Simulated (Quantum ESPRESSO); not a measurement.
# Sn (Immm) in Quantum ESPRESSO: a series of runs

The runs below take Sn through single point, equation of state, with r2SCAN.

Everything below comes from runs of Quantum ESPRESSO 7.5. Logs are shortened: lines on timing, memory, paths and dates and some standing lists are left out, and cuts for length are marked.

## Step 1: The structure

The structure is orthorhombic, space group Immm (No. 71). Conventional cell: a = 3.453 Å, b = 3.551 Å, c = 4.677 Å, α = 90.00°, β = 90.00°, γ = 90.00°. Around Sn (site symmetry mmm) lie 12 Sn at 3.41 to 3.55 Å.

This isn't the form of Sn at room conditions, which is tetragonal (white tin).

## Step 2: Single point, r2SCAN, 26.95 Å³/atom

pw.in reads:

```
&CONTROL
  calculation = 'scf'
  prefix = 'pwscf'
  outdir = './tmp'
  pseudo_dir = './pseudo'
  tprnfor = .true.
  tstress = .true.
  disk_io = 'nowf'
/
&SYSTEM
  ibrav = 0
  nat = 1
  ntyp = 1
  ecutwfc = 70
  nbnd = 13
  input_dft = 'r2scan'
  occupations = 'smearing'
  smearing = 'fd'
  degauss = 0.00367493
  nosym = .true.
  nr1 = 36
  nr2 = 36
  nr3 = 36
/
&ELECTRONS
  conv_thr = 1d-08
  electron_maxstep = 120
  mixing_beta = 0.5
/
ATOMIC_SPECIES
Sn   118.7100 Sn_ONCV_PBE-1.2.upf
CELL_PARAMETERS angstrom
  -1.6912936206    1.7393011766    2.2906073406
   1.6912936206   -1.7393011766    2.2906073406
   1.6912936206    1.7393011766   -2.2906073406
ATOMIC_POSITIONS crystal
Sn     0.0000000000    0.0000000000    0.0000000000
K_POINTS automatic
9 9 9 0 0 0
```

Potentials or basis: SG15 PBE 1.2.

Command:

```bash
OMP_NUM_THREADS=1 mpirun -n 2 pw.x -nk 2 -in pw.in > pw.out
```

pw.out:

```text
This program is part of the open-source Quantum ESPRESSO suite
     for quantum simulation of materials; please cite
         "P. Giannozzi et al., J. Phys.:Condens. Matter 21 395502 (2009);
         "P. Giannozzi et al., J. Phys.:Condens. Matter 29 465901 (2017);
         "P. Giannozzi et al., J. Chem. Phys. 152 154105 (2020);
     in publications or presentations arising from this work. More details at

     IMPORTANT: XC functional enforced from input :
     Exchange-correlation= R2SCAN
                           (   0   0   0   0   0 497 498)
     Any further DFT definition will be discarded
     Please, verify this is what you really want

     K-points division:     npool     =       2
     Subspace diagonalization in iterative solution of the eigenvalue problem:
     a serial algorithm will be used

     G-vector sticks info
     --------------------
     sticks:   dense  smooth     PW     G-vecs:    dense   smooth      PW
     Sum         883     883    303                14347    14347    2851

     Using Slab Decomposition

     bravais-lattice index     =            0
     lattice parameter (alat)  =       6.3052  a.u.
     unit-cell volume          =     181.8867 (a.u.)^3
     number of atoms/cell      =            1
     number of atomic types    =            1
     number of electrons       =        14.00
     number of Kohn-Sham states=           13
     kinetic-energy cutoff     =      70.0000  Ry
     charge density cutoff     =     280.0000  Ry
     scf convergence threshold =      1.0E-08
     mixing beta               =       0.5000
     number of iterations used =            8  plain     mixing
     Exchange-correlation= R2SCAN
                           (   0   0   0   0   0 497 498)

     celldm(1)=   6.305154  celldm(2)=   0.000000  celldm(3)=   0.000000
     celldm(4)=   0.000000  celldm(5)=   0.000000  celldm(6)=   0.000000

     crystal axes: (cart. coord. in units of alat)
               a(1) = (  -0.506900   0.521288   0.686521 )
               a(2) = (   0.506900  -0.521288   0.686521 )
               a(3) = (   0.506900   0.521288  -0.686521 )

     reciprocal axes: (cart. coord. in units 2 pi/alat)
               b(1) = (  0.000000  0.959162  0.728310 )
               b(2) = (  0.986388  0.000000  0.728310 )
               b(3) = (  0.986388  0.959162  0.000000 )

     PseudoPot. # 1 for Sn read from file:
     Sn_ONCV_PBE-1.2.upf
     Pseudo is Norm-conserving, Zval = 14.0
     Generated using ONCVPSP code by D. R. Hamann
     Using radial grid of  602 points,  6 beta functions with:
                l(1) =   0
                l(2) =   0
                l(3) =   1
                l(4) =   1
                l(5) =   2
                l(6) =   2

     atomic species   valence    mass     pseudopotential
     Sn               14.00   118.71000     Sn( 1.00)

     No symmetry found

   Cartesian axes

     site n.     atom                  positions (alat units)
         1        Sn     tau(   1) = (   0.0000000   0.0000000   0.0000000  )

     number of k points=   365  Fermi-Dirac smearing, width (Ry)=  0.0037

     Number of k-points >= 100: set verbosity='high' to print them.

     Dense  grid:    14347 G-vectors     FFT dimensions: (  36,  36,  36)

     WARNING: libxc functional with ID  497 depends
      on external parameters: check the user_guide of
      QE if you need to modify them or to check their
      default values.

     WARNING: libxc functional with ID  498 depends
      on external parameters: check the user_guide of
      QE if you need to modify them or to check their
      default values.

     Initial potential from superposition of free atoms

     starting charge      13.9134, renormalised to      14.0000
     Starting wfcs are random

     Self-consistent Calculation

     iteration #  1     ecut=    70.00 Ry     beta= 0.50
     Davidson diagonalization with overlap
     ethr =  1.00E-02,  avg # of iterations =  8.3

     total energy              =    -119.81406354 Ry
     estimated scf accuracy    <      13.92035624 Ry

     iteration #  2     ecut=    70.00 Ry     beta= 0.50
     Davidson diagonalization with overlap
     ethr =  1.00E-02,  avg # of iterations =  1.0

     total energy              =    -119.90398176 Ry
     estimated scf accuracy    <       4.23512037 Ry

     iteration #  3     ecut=    70.00 Ry     beta= 0.50
     Davidson diagonalization with overlap
     ethr =  1.00E-02,  avg # of iterations =  1.0

     total energy              =    -119.90771856 Ry
     estimated scf accuracy    <       0.03778479 Ry

     iteration #  4     ecut=    70.00 Ry     beta= 0.50
     Davidson diagonalization with overlap
     ethr =  2.70E-04,  avg # of iterations =  2.0

     total energy              =    -119.90783398 Ry
     estimated scf accuracy    <       0.00022988 Ry

     iteration #  5     ecut=    70.00 Ry     beta= 0.50
     Davidson diagonalization with overlap
     ethr =  1.64E-06,  avg # of iterations =  6.1

     total energy              =    -119.90785503 Ry
     estimated scf accuracy    <       0.00003565 Ry

     iteration #  6     ecut=    70.00 Ry     beta= 0.50
     Davidson diagonalization with overlap
     ethr =  2.55E-07,  avg # of iterations =  1.0

     total energy              =    -119.90785596 Ry
     estimated scf accuracy    <       0.00000029 Ry

     iteration #  7     ecut=    70.00 Ry     beta= 0.50
     Davidson diagonalization with overlap
     ethr =  2.05E-09,  avg # of iterations =  2.0

     total energy              =    -119.90785608 Ry
     estimated scf accuracy    <       0.00000009 Ry

     iteration #  8     ecut=    70.00 Ry     beta= 0.50
     Davidson diagonalization with overlap
     ethr =  6.37E-10,  avg # of iterations =  1.0

     End of self-consistent calculation

     Number of k-points >= 100: set verbosity='high' to print the bands.

     the Fermi energy is    12.7907 ev

!    total energy              =    -119.90785608 Ry
     estimated scf accuracy    <          3.2E-09 Ry
     smearing contrib. (-TS)   =      -0.00022744 Ry
     internal energy E=F+TS    =    -119.90762864 Ry

     The total energy is F=E-TS. E is the sum of the following terms:
     one-electron contribution =     -27.36286001 Ry
     hartree contribution      =      21.35344086 Ry
     xc contribution           =     -13.99395302 Ry
     ewald contribution        =     -99.90425648 Ry

     convergence has been achieved in   8 iterations

     Forces acting on atoms (cartesian axes, Ry/au):

     atom    1 type  1   force =     0.00000000    0.00000000    0.00000000

     Total force =     0.000000     Total SCF correction =     0.000003

     Computing stress (Cartesian axis) and pressure

          total   stress  (Ry/bohr**3)                   (kbar)     P=       -0.90
  -0.00002195  -0.00000000   0.00000000           -3.23       -0.00        0.00
  -0.00000000  -0.00008579   0.00000000           -0.00      -12.62        0.00
   0.00000000   0.00000000   0.00008946            0.00        0.00       13.16

=------------------------------------------------------------------------------=
   JOB DONE.
=------------------------------------------------------------------------------=
```

Run time: 3.7 min. Hardware: 2 MPI ranks of Arm Neoverse V1, shared host; peak memory 0.24 GiB.

Results:

* Free energy: -1631.4295 eV
* Pressure: -0.1 GPa
* Band gap on the k mesh: none (metal or under the smearing width)

Caveat: the potentials were made for another functional, which shifts forces and pressure.

## Step 3: Single point, r2SCAN, 27.53 Å³/atom

Edit pw.in of step 2 so:

```diff
@@ -32,5 +32,5 @@
 CELL_PARAMETERS angstrom
-  -1.6912936206    1.7393011766    2.2906073406
-   1.6912936206   -1.7393011766    2.2906073406
-   1.6912936206    1.7393011766   -2.2906073406
+  -1.7032045314    1.7515501800    2.3067389097
+   1.7032045314   -1.7515501800    2.3067389097
+   1.7032045314    1.7515501800   -2.3067389097
 ATOMIC_POSITIONS crystal
```

Potentials or basis: SG15 PBE 1.2.

Command:

```bash
OMP_NUM_THREADS=1 mpirun -n 2 pw.x -nk 2 -in pw.in > pw.out
```

It took 3.9 min on 2 MPI ranks of Arm Neoverse V1, shared host; peak memory 0.24 GiB.

Results (log left out):

| Item | Value |
| --- | --- |
| Free energy | -1631.4274 eV |
| Pressure | -1.2 GPa |
| Band gap on the k mesh | none (metal or under the smearing width) |

Caveat: the potentials were made for another functional, which shifts forces and pressure.

## Step 4: Single point, r2SCAN, 28.10 Å³/atom

Edit pw.in of step 3 so:

```diff
@@ -32,5 +32,5 @@
 CELL_PARAMETERS angstrom
-  -1.7032045314    1.7515501800    2.3067389097
-   1.7032045314   -1.7515501800    2.3067389097
-   1.7032045314    1.7515501800   -2.3067389097
+  -1.7149511408    1.7636302181    2.3226479567
+   1.7149511408   -1.7636302181    2.3226479567
+   1.7149511408    1.7636302181   -2.3226479567
 ATOMIC_POSITIONS crystal
```

Command:

```bash
OMP_NUM_THREADS=1 mpirun -n 2 pw.x -nk 2 -in pw.in > pw.out
```

Wall time 3.9 min (2 MPI ranks of Arm Neoverse V1, shared host); peak memory 0.24 GiB.

The run converged. Its results:

```
Free energy            : -1631.4216 eV
Pressure               : -2.1 GPa
Band gap on the k mesh : none (metal or under the smearing width)
```

Caveat: the potentials were made for another functional, which shifts forces and pressure.

## Step 5: Single point, r2SCAN, 28.67 Å³/atom

Edit pw.in of step 4 so:

```diff
@@ -32,5 +32,5 @@
 CELL_PARAMETERS angstrom
-  -1.7149511408    1.7636302181    2.3226479567
-   1.7149511408   -1.7636302181    2.3226479567
-   1.7149511408    1.7636302181   -2.3226479567
+  -1.7265390000    1.7755470000    2.3383420000
+   1.7265390000   -1.7755470000    2.3383420000
+   1.7265390000    1.7755470000   -2.3383420000
 ATOMIC_POSITIONS crystal
```

Command:

```bash
OMP_NUM_THREADS=1 mpirun -n 2 pw.x -nk 2 -in pw.in > pw.out
```

It took 3.8 min on 2 MPI ranks of Arm Neoverse V1, shared host; peak memory 0.24 GiB.

The run converged. Its results:

```yaml
Free_energy: -1631.4126 eV
Pressure: -3.0 GPa
Band_gap_on_the_k_mesh: none (metal or under the smearing width)
```

Caveat: the potentials were made for another functional, which shifts forces and pressure.

## Step 6: Single point, r2SCAN, 29.25 Å³/atom

Edit pw.in of step 5 so:

```diff
@@ -32,5 +32,5 @@
 CELL_PARAMETERS angstrom
-  -1.7265390000    1.7755470000    2.3383420000
-   1.7265390000   -1.7755470000    2.3383420000
-   1.7265390000    1.7755470000   -2.3383420000
+  -1.7379733663    1.7873059321    2.3538281599
+   1.7379733663   -1.7873059321    2.3538281599
+   1.7379733663    1.7873059321   -2.3538281599
 ATOMIC_POSITIONS crystal
```

Potentials or basis: SG15 PBE 1.2.

Command:

```bash
OMP_NUM_THREADS=1 mpirun -n 2 pw.x -nk 2 -in pw.in > pw.out
```

Wall time 3.9 min (2 MPI ranks of Arm Neoverse V1, shared host); peak memory 0.24 GiB.

It converged, with:

```yaml
Free_energy: -1631.4006 eV
Pressure: -3.7 GPa
Band_gap_on_the_k_mesh: none (metal or under the smearing width)
```

Caveat: the potentials were made for another functional, which shifts forces and pressure.

## Step 7: Single point, r2SCAN, 29.82 Å³/atom

Edit pw.in of step 6 so:

```diff
@@ -32,5 +32,5 @@
 CELL_PARAMETERS angstrom
-  -1.7379733663    1.7873059321    2.3538281599
-   1.7379733663   -1.7873059321    2.3538281599
-   1.7379733663    1.7873059321   -2.3538281599
+  -1.7492592239    1.7989121400    2.3691131866
+   1.7492592239   -1.7989121400    2.3691131866
+   1.7492592239    1.7989121400   -2.3691131866
 ATOMIC_POSITIONS crystal
```

Command:

```bash
OMP_NUM_THREADS=1 mpirun -n 2 pw.x -nk 2 -in pw.in > pw.out
```

Run time: 4.1 min. Hardware: 2 MPI ranks of Arm Neoverse V1, shared host; peak memory 0.24 GiB.

The run converged. Its results:

```yaml
Free_energy: -1631.3861 eV
Pressure: -4.4 GPa
Band_gap_on_the_k_mesh: none (metal or under the smearing width)
```

Caveat: the potentials were made for another functional, which shifts forces and pressure.

## Step 8: Single point, r2SCAN, 30.39 Å³/atom

Edit pw.in of step 7 so:

```diff
@@ -32,5 +32,5 @@
 CELL_PARAMETERS angstrom
-  -1.7492592239    1.7989121400    2.3691131866
-   1.7492592239   -1.7989121400    2.3691131866
-   1.7492592239    1.7989121400   -2.3691131866
+  -1.7604013028    1.8103704880    2.3842034864
+   1.7604013028   -1.8103704880    2.3842034864
+   1.7604013028    1.8103704880   -2.3842034864
 ATOMIC_POSITIONS crystal
```

Command:

```bash
OMP_NUM_THREADS=1 mpirun -n 2 pw.x -nk 2 -in pw.in > pw.out
```

Run time: 4.1 min. Hardware: 2 MPI ranks of Arm Neoverse V1, shared host; peak memory 0.26 GiB.

The run converged. Its results:

| Quantity | Value |
| --- | --- |
| Free energy | -1631.3693 eV |
| Pressure | -5.0 GPa |
| Band gap on the k mesh | none (metal or under the smearing width) |

Caveat: the potentials were made for another functional, which shifts forces and pressure.

## Step 9: Equation of state, r2SCAN

Potentials or basis: SG15 PBE 1.2.

This step only gathers the single runs of the series.

Results:

* Equilibrium volume: 26.93 Å³/atom (rough: see the caveat)
* Bulk modulus at fixed shape and positions: 54 GPa (rough)

Energy against volume, from the lowest point:
| volume (Å³/atom) | energy (meV/atom) |
| --- | --- |
| 26.953 | 0.00 |
| 27.526 | 2.14 |
| 28.100 | 7.91 |
| 28.673 | 16.93 |
| 29.247 | 28.85 |
| 29.820 | 43.35 |
| 30.394 | 60.15 |

Caveat: the potentials were made for another functional, which shifts forces and pressure; the minimum lies near or beyond the end of the volumes run; the cell was scaled at fixed shape and fractional positions, which overstates the stiffness of a crystal with free parameters, most of all of layers and chains.
